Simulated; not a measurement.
Starting structure of a cell relaxation (symmetry kept):

```cif
data_structure
_symmetry_space_group_name_H-M 'Pm-3m'
_symmetry_Int_Tables_number 221
_cell_length_a 3.8031
_cell_length_b 3.8031
_cell_length_c 3.8031
_cell_angle_alpha 90.000
_cell_angle_beta 90.000
_cell_angle_gamma 90.000
_cell_volume 55.01
loop_
_atom_site_label
_atom_site_type_symbol
_atom_site_symmetry_multiplicity
_atom_site_Wyckoff_symbol
_atom_site_fract_x
_atom_site_fract_y
_atom_site_fract_z
_atom_site_occupancy
Y1 Y 1 b 0.50000 0.50000 0.50000 1
Mg1 Mg 1 a 0.00000 0.00000 0.00000 1
```

The calculation used an electronic-structure code, DFT PBE+D3(BJ), scalar-relativistic, plane waves, PAW.

Plane waves to 420 eV, a k mesh through Γ of 12×12×12 on the computed 2-atom cell and Gaussian smearing (0.10 eV); no spin polarisation.

Q: What does it relax to?

A: The volume drops by 1.20 Å³/atom to 26.30 Å³/atom, and the energy falls by 7.0 meV/atom. Final structure:
```
Y Mg
1.0
     3.74697    0.00000    0.00000
     0.00000    3.74697    0.00000
     0.00000    0.00000    3.74697
Y Mg
1 1
Direct
  0.50000 0.50000 0.50000
  0.00000 0.00000 0.00000
```

Course of the relaxation (steps run on the plane waves of an earlier cell, and the basis is chosen afresh near the end, so energy and pressure can step there; trial steps that raised the energy were taken back; energies are free energies):

| step | E − E_final (meV/atom) | P (GPa) | V (Å³/atom) |
| --- | --- | --- | --- |
| 1 | 7.0 | -1.82 | 27.50 |
| 2 | 0.0 | -0.06 | 26.34 |
| 3 | 0.0 | 0.00 | 26.30 |
| 4 | 0.0 | 0.00 | 26.30 |

Cost: 1 run of about 0.29 core-minutes, on Arm Neoverse V1 (shared hosts).